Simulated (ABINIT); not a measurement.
Wanted: the native input for an ABINIT 10.8.3 (patched build) run.

* Task: band structure
* Functional: HCTH407
* Potentials or basis: JTH PAW PBE v2.0
* Cutoff: 544 eV
* k mesh: 7 × 7 × 7
* Occupations: fermi-dirac, width 0.05 eV
* Spin: no spin polarisation
* Fine-grid cutoff: 1088.46 eV
* Exchange and correlation inside the PAW spheres: full angular mesh (pawxcdev 0, this build's default; the released program takes 1)

LaTe:

```
La Te
1.0
     0.00000    3.21800    3.21800
     3.21800    0.00000    3.21800
     3.21800    3.21800    0.00000
La Te
1 1
Direct
  0.00000 0.00000 0.00000
  0.50000 0.50000 0.50000
```

One way to write it, as run:

run.abi

```
# Datasets: ground state, then fixed potential
ndtset 2

# Pseudopotentials
pp_dirpath "./"
pseudos "La.GGA_PBE-JTH.xml, Te.GGA_PBE-JTH.xml"

# Structure
acell 3*1.0 Angstrom
rprim
     0.0000000000     3.2180000000     3.2180000000
     3.2180000000     0.0000000000     3.2180000000
     3.2180000000     3.2180000000     0.0000000000
ntypat 2
znucl 57 52
natom 2
typat 1 2
xcart
     0.0000000000     0.0000000000     0.0000000000
     6.0811386690     6.0811386690     6.0811386690

# Plane-wave basis
ecut 20.0
pawecutdg 40.0

# Exchange and correlation
ixc 27

# Bands and occupations
occopt 3
tsmear 0.05 eV

# SCF cycle
nstep 100

# Output
iomode 3
prtwf 0
prteig 0
prtebands 0
enunit 1
prtden1 1

# Dataset 1
kptopt1 1
ngkpt1 7 7 7
nshiftk1 1
shiftk1 0.0 0.0 0.0
nband1 16
tolvrs1 1.0e-9

# Dataset 2: bands along G-X-W-K-G-L-U-W-L-K
iscf2 -2
getden2 1
nband2 22
nbdbuf2 4
tolwfr2 1.0e-11
kptopt2 -9
ndivsm2 5
prteig2 1
kptbounds2
     0.0000000000     0.0000000000     0.0000000000
     0.5000000000     0.0000000000     0.5000000000
     0.5000000000     0.2500000000     0.7500000000
     0.3750000000     0.3750000000     0.7500000000
     0.0000000000     0.0000000000     0.0000000000
     0.5000000000     0.5000000000     0.5000000000
     0.6250000000     0.2500000000     0.6250000000
     0.5000000000     0.2500000000     0.7500000000
     0.5000000000     0.5000000000     0.5000000000
     0.3750000000     0.3750000000     0.7500000000
```

Potentials or basis: JTH PAW PBE v2.0.

Launch:

```sh
$ abinit run.abi > log 2>&1
```

It gave:

- Pressure: 3.4 GPa
- Band gap on the k mesh: none (metal or under the smearing width)
- Valence electrons inside the program's atomic spheres: La 8.02; Te 3.31

Caveat: the PAW data sets were made with another functional, which shifts forces and pressure a little; spin-orbit coupling is left out, which moves the levels of the heavy elements.

Run time: 86 s on 1 thread of Arm Neoverse V2, with other jobs on the host, peak memory 0.17 GiB.
